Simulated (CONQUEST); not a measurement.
# VS (P1) in CONQUEST: single point with LDA

Aim: the single point of VS with LDA.

All numbers are computed with CONQUEST 1.3; they aren't measurements. Logs are shortened: lines on timing, memory, paths and dates and some standing lists are left out, and cuts for length are marked.

## (1) The cell of the first run

The typed cell holds 8 atoms: a = 3.340 Å, b = 5.785 Å, c = 5.785 Å, α = 90.00°, β = 90.00°, γ = 90.00°.

## (2) Single point, LDA, collinear spin, antiferromagnetic start (atoms moved at random, drawn with an rms of 0.02 Å)

Input file Conquest_input:

```
IO.Title VS
IO.Coordinates coords.dat
IO.FractionalAtomicCoords F
IO.Iprint 2
IO.Iprint_init 1
General.NumberOfSpecies 3
General.PseudopotentialType hamann
General.DistanceUnits A
AtomMove.TypeOfRun static
AtomMove.FullStress T
Grid.GridCutoff 100
DM.SolutionMethod diagon
Diag.MPMesh T
Diag.GammaCentred T
Diag.MPMeshX 4
Diag.MPMeshY 2
Diag.MPMeshZ 2
Diag.kT 0.00367493
minE.SCTolerance 1e-6
Diag.SmearingType 1
Diag.MPOrder 2
SC.MaxIters 100
IO.AtomChargeOutput T
Spin.SpinPolarised T
Spin.FixSpin F
SC.LinearMixingFactor 0.3
SC.MaxPulay 8
%block ChemicalSpeciesLabel
1 50.940 V_1
2 50.940 V_2
3 32.070 S
%endblock
%block V_1
Atom.SpinNeUp 7.5000
Atom.SpinNeDn 5.5000
%endblock
%block V_2
Atom.SpinNeUp 5.5000
Atom.SpinNeDn 7.5000
%endblock
%block S
Atom.SpinNeUp 3.0000
Atom.SpinNeDn 3.0000
%endblock
```

Input file coords.dat:

```
    3.3400000000     0.0000000000     0.0000000000
    0.0000000000     5.7850000000     0.0000000000
    0.0000000000     0.0000000000     5.7850496970
8
  1.6578908300   2.8981230200   2.8826642313 1 T T T
  3.3278908300   2.8981230200   5.7751890798 2 T T T
  1.6613109900   5.7835363950   2.8860137751 1 T T T
  3.3313109900   5.7835363950   5.7785386236 2 T T T
  0.0140263300   4.3489836650   1.9272979841 3 T T T
  1.6840263300   4.3489836650   4.8198228326 3 T T T
  0.0183683300   1.4372022600   3.8667474651 3 T T T
  1.6883683300   1.4372022600   0.9742226166 3 T T T
```

Potentials or basis: PseudoDojo NC LDA, DZP, grid cutoff 100 Ha.

Command:

```sh
> Conquest
```

Log:

```text
Simulation cell dimensions:     3.3400 A  x     5.7850 A  x     5.7850 A

      Atomic coordinates (A )
         Atom         X         Y         Z  Species
            1    3.1330    5.4767    5.4474        1
            2    6.2888    5.4767   10.9135        2
            3    3.1394   10.9293    5.4538        1
            4    6.2953   10.9293   10.9199        2
            5    0.0265    8.2184    3.6421        3
            6    3.1823    8.2184    9.1081        3
            7    0.0347    2.7159    7.3071        3
            8    3.1906    2.7159    1.8410        3

         Monkhorst-Pack mesh:   4 x   2 x   2 gamma-centred
        This calculation includes non-local pseudopotentials,
         with a maximum core radius of      7.77591621

    Job title: VS
    Job to be run: static calculation

    Ground state search:
      Support functions represented with PAO basis
      1:1 PAO to SF mapping
      Spin-polarised electrons; population difference free
      Solving for the K matrix using diagonalisation
      Using order  2 Methfessel-Paxton smearing

    Integration grid size:     32 x   60 x   60

    Integration grid spacing:  0.104 A  x 0.096 A  x 0.096 A

    Number of species:  3
    --------------------------------------------------------
    |   #  mass (au)  Charge (e)  SF Rad (A )  NSF  Label  |
    --------------------------------------------------------
    |   1     50.940      13.000        4.279   19  V_1    |
    |   2     50.940      13.000        4.279   19  V_2    |
    |   3     32.070       6.000        3.340   13  S      |
    --------------------------------------------------------
          SCF tolerance:                 0.00000100
          SCF iterations:               100

    LibXC version:  6. 2. 2
    Using the LDA functional Slater exchange
    Using the LDA functional Perdew & Wang

           radial cut-off to be used is taken to be max PAO cut-off radius for this species:    7.775916

           greatest ang. mom. for making density from PAOs:  2

           radial cut-off to be used is taken to be max PAO cut-off radius for this species:    7.775916

           greatest ang. mom. for making density from PAOs:  2

           radial cut-off to be used is taken to be max PAO cut-off radius for this species:    6.083497

           greatest ang. mom. for making density from PAOs:  2
    Minimum blocs/proc is     1800. Maximum blocs/proc is     1800
    set_atom_dens: In set_atomic_density, electrons (spin=1):      38.000000000000
    set_atom_dens: In set_atomic_density, electrons (spin=2):      38.000000000000
 matrix_size & matrix_size_padH =          128         128

    Screened ion int: energy:    -261.660150295428 Ha
[... 126 lines left out ...]
          Total number of electrons        :        76.000045798751842
          Number of electrons spin up      :        37.999941463704069
          Number of electrons spin down    :        38.000104335047773
          Spin polarisation (NeUP - NeDN)  :        -0.000162871343704
    PulayMixSC: Pulay iteration    14 residual:              0.68361E-04
          Harris-Foulkes Energy            :      -339.500848290854265 Ha
          GroundState Energy (kT --> 0)    :      -339.500928559397323 Ha
          Free Energy (E-TS)               :      -339.500955315578381 Ha
          DFT Total Energy                 :      -339.500520743282777 Ha
          Total number of electrons        :        76.000045792544313
          Number of electrons spin up      :        37.999903153507411
          Number of electrons spin down    :        38.000142639036909
          Spin polarisation (NeUP - NeDN)  :        -0.000239485529498
    PulayMixSC: Pulay iteration    15 residual:              0.80651E-04
    PulayMixSC: Pulay iteration is reset !!  at  15 th iteration
          Harris-Foulkes Energy            :      -339.500841867757117 Ha
          GroundState Energy (kT --> 0)    :      -339.500918304880031 Ha
          Free Energy (E-TS)               :      -339.500943783921002 Ha
          DFT Total Energy                 :      -339.500840362060103 Ha
          Total number of electrons        :        76.000045905995137
          Number of electrons spin up      :        37.999945518731657
          Number of electrons spin down    :        38.000100387263487
          Spin polarisation (NeUP - NeDN)  :        -0.000154868531830
    PulayMixSC: Pulay iteration    16 residual:              0.14159E-04
          Harris-Foulkes Energy            :      -339.500845391421194 Ha
          GroundState Energy (kT --> 0)    :      -339.500920495973844 Ha
          Free Energy (E-TS)               :      -339.500945530824708 Ha
          DFT Total Energy                 :      -339.500809698957482 Ha
          Total number of electrons        :        76.000046000070768
          Number of electrons spin up      :        37.999982302507242
          Number of electrons spin down    :        38.000063697563526
          Spin polarisation (NeUP - NeDN)  :        -0.000081395056284
[... 85 lines left out ...]
          DFT Total Energy                 :      -339.500850473306855 Ha
          Total number of electrons        :        76.000046444450390
          Number of electrons spin up      :        38.000032324166597
          Number of electrons spin down    :        38.000014120283801
          Spin polarisation (NeUP - NeDN)  :         0.000018203882796
    PulayMixSC: Pulay iteration    27 residual:              0.17927E-05
          Harris-Foulkes Energy            :      -339.500850161109042 Ha
          GroundState Energy (kT --> 0)    :      -339.500921250776344 Ha
          Free Energy (E-TS)               :      -339.500944947332130 Ha
          DFT Total Energy                 :      -339.500850150443284 Ha
          Total number of electrons        :        76.000046831329698
          Number of electrons spin up      :        38.000033790985903
          Number of electrons spin down    :        38.000013040343795
          Spin polarisation (NeUP - NeDN)  :         0.000020750642108
    PulayMixSC: Pulay iteration    28 residual:              0.91006E-06
    PulayMixSC: Reached SCF tolerance of  0.91006E-06 after     28 iterations
      | Number of electrons (u/d)=        38.000034       38.000013
      |* band energy as 2Tr[K.H] =       -78.219258290716567 Ha
      |  screened ion-ion energy =      -261.660150295427513 Ha
      |  Ha correction           =         0.026312781776858 Ha
      |  XC correction           =         0.352245101425227 Ha
      | GS Energy with kT -> 0   =      -339.500921250776344 Ha
      | Free Energy as E-TS      =      -339.500944947332130 Ha
      |* Harris-Foulkes energy   =      -339.500850161109042 Ha
      |* DFT total energy        =      -339.500850150443284 Ha
      |  estimated accuracy      =        -0.000000010665758 Ha

    force: Forces on atoms (Ha/A )
    force:  Atom   X              Y              Z
    force:     1   0.0079476704  -0.0027761991   0.0015701573
    force:     2   0.0079494489  -0.0027775097   0.0015704221
    force:     3   0.0073213445   0.0030499542   0.0010312695
    force:     4   0.0073202961   0.0030494394   0.0010304692
    force:     5  -0.0065055332  -0.0052720955  -0.0030664320
    force:     6  -0.0065053933  -0.0052674504  -0.0030626956
    force:     7  -0.0074037279   0.0049182242   0.0000330188
    force:     8  -0.0074036241   0.0049145447   0.0000294942

    force: Maximum force :        0.00794945(Ha/A ) on atom         2 in x direction
    force: Force Residual:        0.00859918 Ha/A
    force: Total stress:         15.02830894     0.04193441     0.03460236 GPa
                             0.04193441    -0.34033588     0.05475323
                             0.03460236     0.05475327    11.97932225
    force: Average pressure:     -8.88909843 GPa

    force: Finished force
    get_E_and_F: Change in energy during last step of electronic optimisation:  0.37841E-06

    BIBLIOGRAPHY: Please consider citing the following references in the conquest.bib file

    CONQUEST:         Bowler2002pt, Miyazaki2004, Nakata2020
    Basis:            Bowler2019
    DM:               Bowler:2006xr
    Pseudopotentials: Hamann2013, Bowler2019
    XC references from LibXC:
      P. A. M. Dirac.,  Math. Proc. Cambridge Philos. Soc. 26, 376 (1930)
```

Wall time 8.1 min (1 thread of Intel Xeon Platinum 8259CL at 2.50GHz (Skylake/Cascade Lake), shared host); peak memory 1.7 GiB.

The run converged, but some of its settings lie outside the range that counts as converged, so its numbers aren't taken as properties of the crystal.

Results:

- Pressure: -8.9 GPa
- Band gap on the k mesh: none (metal or under the smearing width)
- Net moment: 0.00 μB per cell
- Site moments: V +1.10, -1.10, +1.07, -1.07; S -0.02, +0.02, -0.01, +0.01 μB
- Mulliken charges: V +0.60, +0.62; S -0.62, -0.61 e

Caveat: the k mesh is coarse (spacing up to 0.54 Å⁻¹), so the values aren't converged; the log labels positions in bohr as Å; Mulliken charges move with the basis; the basis of atomic orbitals isn't converged, which shifts pressures, moduli and gaps.
